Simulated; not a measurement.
BiSb (R3m) from a database of computed structures, relaxed with r2SCAN+rVV10, was run in a PAW code under altered settings. All numbers are computed, without spin polarisation but where a row says otherwise.

```xyz
2
Lattice="2.2180 1.2806 3.9210 -2.2180 1.2806 3.9210 0.0000 -2.5611 3.9210" Properties=species:S:1:pos:R:3 pbc="T T T"
Sb    0.0000    0.0000    9.0304
Bi    0.0000    0.0000    2.7325
```

The base run's other keys:
```yaml
kpoints:
  mp_grid: { grid: [4, 4, 4] }
hamiltonian:
  xc: hse06
scf:
  occupations: { method: fermi_dirac, width: 0.02 }
  n_extra_bands: 4
```

It takes 16 iterations with 1309 plane waves at 420 eV and 13 k points, and leaves a mean stress of -0.17 GPa. The gap over this mesh is 0.555 eV. It ran on 4 threads of Arm Neoverse N1, with other jobs on the host.

Outcomes, with energy and stress as changes against the base:
```tsv
setting	outcome	ΔF (meV/atom)	Δ mean stress (GPa)	gap on the mesh (eV)	iterations	wall time
PBE hybrid, exx coeff 1.0, omega 0.5 1/Å	converged	–	-2.2	0.605	22	31 s
PBE hybrid, exx coeff 0.4, unscreened	converged, warned	–	-1.1	1.584	22	27 s
PBE hybrid, exx coeff 0.15, unscreened	converged	–	+0.7	0.788	16	20 s
scf.exx.max_outer_iter: 2	converged	0.0	0.0	0.555	19	22 s
scf.n_extra_bands: 1	converged	0.0	0.0	0.555	20	24 s
```
A dash marks a value that wasn't obtained or can't be compared. Stress is positive in compression. The base took 21 s.

- PBE hybrid, exx coeff 1.0, omega 0.5 1/Å. That is 100 % exact exchange, screened with ω = 0.5 1/Å, against HSE06's 25 % screened at 0.208 1/Å. The mean stress moves by -2.2 GPa and the gap on the mesh by +0.051 eV (to 0.605). Totals of different functionals aren't comparable.
- PBE hybrid, exx coeff 0.4, unscreened. That is 40 % exact exchange, at all ranges, against HSE06's 25 % screened at 0.208 1/Å. The mean stress moves by -1.1 GPa and the gap on the mesh by +1.029 eV (to 1.584). Totals of different functionals aren't comparable. Warned: doubtful frontier gap.
- PBE hybrid, exx coeff 0.15, unscreened. That is 15 % exact exchange, at all ranges, against HSE06's 25 % screened at 0.208 1/Å. The mean stress moves by +0.7 GPa and the gap on the mesh by +0.233 eV (to 0.788). Totals of different functionals aren't comparable.

Within 1 meV an atom, 0.1 GPa and 0.005 eV of the base stay: scf.exx.max_outer_iter: 2; scf.n_extra_bands: 1.

Spin-orbit coupling is left out; in compounds of Pb, Bi, Tl or Hg it can lower a gap by up to about 1 eV, split its edges or invert the bands.

The program warns that its thresholds are loose for a hybrid's stress.

The meshes of the hybrids are coarse, so their gaps aren't converged to the digits shown.
